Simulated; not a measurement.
## NbB$_{2}$: strain energy, fitted

NbB$_{2}$, P6/mmm, a = 3.108 Å, c = 3.329 Å. The structure is a Materials Project entry; whether it is the stable form wasn't checked. The program: PBE, PAW, 420 eV, Γ-centred 15×15×12 mesh on 3 atoms, Gaussian smearing 0.10 eV; no spin polarisation. Series: uniaxial strain along a, with b, c and atoms relaxed; x is the strain in per cent. y is the free energy over the unstrained cell, V0 = 9.284 Å³/atom.

| x (%) | y (meV/atom) |
| --- | --- |
| -4.5 | 33.24 |
| -3.0 | 14.56 |
| -1.5 | 3.58 |
| 0.0 | 0.00 |
| 1.5 | ? |
| 3.0 | 12.62 |
| 4.5 | 27.25 |

**Question.** Fit y = c2 x² + c3 x³ to the other rows, turn c2 into a modulus, and predict the missing energy.

**Answer.** Least squares on the rows shown. y = 1.4965 x² − 0.033133 x³. In eV per unit strain² c2 is 14.96; this is Young's modulus along the axis (E = ½ Y V0 ε²): 2 × 14.96 × 160.2 / (9.284) = 516 GPa. At x = 1.5 the fit asked for gives 3.26 meV/atom. The run gave 3.34 meV/atom, so the fit is 0.08 meV/atom too low, within the rms miss on the fitted rows (0.11 meV/atom).

Wall-clock times with 3 atoms in the input, where recorded: PBE single point, 3.1 s; PBE cell relaxation (6 runs), 57 to 85 s each. They ran on one thread (processor not recorded). This isn't a like-for-like benchmark. The program was a development build.
